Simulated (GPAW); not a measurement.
# YCl: band structure with LDA

Crystal: YCl.

```
Y Cl
1.0
     1.87615    1.08320    9.17500
    -1.87615    1.08320    9.17500
     0.00000   -2.16639    9.17500
Y Cl
2 2
Direct
  0.78317 0.78317 0.78317
  0.21683 0.21683 0.21683
  0.61170 0.61170 0.61170
  0.38830 0.38830 0.38830
```

| Property | Result |
| --- | --- |
| Program | GPAW 26.7.0 |
| Task | band structure |
| Functional | LDA |
| Potentials or basis | the program's PAW data sets (release 1.2.1) made for this functional |
| Cutoff | 600 eV |
| Basis | pw |
| k mesh | 6 × 6 × 6 |
| Occupations | fermi-dirac, width 0.05 eV |
| Spin | no spin polarisation |
| Maxiter | 150 |
| Band path | GLB1,BZGX,QFP1Z,LP |
| Band points | 100 |

- Pressure: -2.8 GPa
- Largest force: 0.237 eV/Å
- Band gap along the path: none (metal or under the smearing width)

Forces on the atoms (eV/Å):
```
Y    0.000  0.000 -0.237
Y    0.000  0.000  0.237
Cl   0.000  0.000 -0.189
Cl   0.000  0.000  0.189
```

Stress tensor (GPa, compression positive):
```
-3.39  0.00  0.00
 0.00 -3.39  0.00
 0.00  0.00 -1.59
```

Levels at the corners of the path, in eV from the Fermi level:
```csv
point,band 16,band 17,band 18,band 19,band 20,band 21
Γ,-4.13,-2.04,0.06,1.69,1.69,1.96
L,-4.40,-0.49,-0.26,-0.02,1.04,2.46
B1,-4.61,-0.37,-0.02,0.00,2.33,2.49
B,-4.61,-0.37,-0.02,0.00,2.33,2.49
Z,-4.16,-1.64,-0.26,1.66,1.66,1.83
Γ,-4.13,-2.04,0.06,1.69,1.69,1.96
X,-4.61,-0.37,-0.01,0.00,2.35,2.49
Q,-4.61,-0.37,-0.01,0.00,2.35,2.49
F,-4.37,-0.63,-0.14,-0.07,1.16,2.41
P1,-4.38,-0.62,-0.15,-0.06,1.12,2.42
Z,-4.16,-1.64,-0.26,1.66,1.66,1.83
L,-4.40,-0.49,-0.26,-0.02,1.04,2.46
P,-4.38,-0.62,-0.15,-0.06,1.12,2.42
```

It took 6.8 min on 1 thread of AMD EPYC 9R45 96-Core Processor (Zen 5), on a shared host, peak memory 0.95 GiB.

Caveat: the program warned that so skewed a cell can give wrong results.
